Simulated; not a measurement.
BiRh, DFT, LDA, PAW with the program's default frozen-core files, scalar-relativistic, run on 1 thread of Arm Neoverse V2 on a shared host.

The geometry is COD entry 9008914, unchecked; take it as a test cell. The listed cell was then made from it by scaling, straining or moving an atom.

Command: `dft run input.yaml --threads 1 --pin off --max-ram 4096MiB --backend cpu --events-out ev --progress --plain --runs-dir out`

```yaml
crystal:
  lattice:
    - [4.0940008647, 0.0204700043, 0.0204700043]
    - [-2.0292728885, 3.5352737497, 0.0074925416]
    - [0.028315, 0.028315, 5.663]
  atoms:
    - { symbol: Bi, position: [0.3333333333, 0.6666666667, 0.25] }
    - { symbol: Bi, position: [0.6666666667, 0.3333333333, 0.75] }
    - { symbol: Rh, position: [0.0, 0.0, 0.0] }
    - { symbol: Rh, position: [0.0, 0.0, 0.5] }
kpoints:
  mp_grid: { grid: [12, 12, 7] }
scf:
  occupations: { method: fermi_dirac, width: 0.03 }
hamiltonian:
  xc: lda
  pseudopotentials: { kind: paw }
output:
  forces: true
  stress: true
  eigenvalues: true
  efg: { contact_densities: true }
```

How large is the problem that the program sets up?

506 irreducible k-points, 1613 plane waves at Γ, 39 bands.

Estimate the wall time and the peak memory.

71 s of wall time for 6 SCF iterations, with a peak of 1.2 GiB. Times on shared machines scatter by tens of per cent.
